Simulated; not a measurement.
MnIr:

```
Ir Mn
1.0
     1.32460    0.76476    4.23986
    -1.32460    0.76476    4.23986
     0.00000   -1.52951    4.23986
Ir Mn
1 1
Direct
  0.00000 0.00000 0.00000
  0.50000 0.50000 0.50000
```

The cell comes from a database or a generator and needn't be the stable form of this composition.

```yaml
Program: an electronic-structure code
Task: single point
Functional: PBEsol
Potentials_or_basis: all-electron LAPW, scalar-relativistic
Cutoff: 300 eV (chosen from the basis error)
Basis_error_allowed: 0.001 eV/atom
k_mesh: 12 × 12 × 12
Occupations: fermi-dirac, width 0.05 eV
Spin: collinear spin, ferromagnetic start
Starting_moments: "[0.6, 4.0] μB"
```

On this cell: pressure -7.7 GPa; largest force under 0.003 eV/Å; net moment 1.20 μB per cell; site moments Ir -0.06; Mn +1.26 μB; band gap on the k mesh none (metal or under the smearing width).

The same run follows on a disturbed copy (atoms moved at random, drawn with an rms of 0.05 Å):

```
CELL_PARAMETERS angstrom
1.32460 0.76476 4.23986
-1.32460 0.76476 4.23986
0.00000 -1.52951 4.23986
ATOMIC_POSITIONS crystal
Ir 0.00840 0.98525 0.99458
Mn 0.51043 0.50258 0.49550
```

Problem. What does the disturbed cell give?

Solution. The energy (extrapolated to zero smearing) moves by +11.5 meV/atom; pressure -7.1 GPa; largest force 0.540 eV/Å; net moment 1.14 μB per cell; site moments Ir -0.06; Mn +1.19 μB; band gap on the k mesh none (metal or under the smearing width).

Forces in eV/Å, atoms in the order of the input:
```
Ir  -0.057  0.038  0.536
Mn   0.057 -0.038 -0.536
```

Stress tensor (GPa, compression positive):
```
-7.44  0.10 -0.35
 0.10 -7.31  0.23
-0.35  0.23 -6.59
```

Caveats: the moment fell far below its start of 4 μB, so a state of higher moment may lie lower in energy.

Time and hardware: of two timed runs behind this (PBEsol single point; inputs of 2 atoms), the shorter needed 1.8 min of wall time and the longer 13 min, on 2 threads of Arm Neoverse V1. Launch command: `dft run input.yaml --threads 2 --pin off --max-ram 6144MiB --backend cpu --events-out ev --progress --plain --runs-dir out`. The hosts were shared, and the program was a development build.
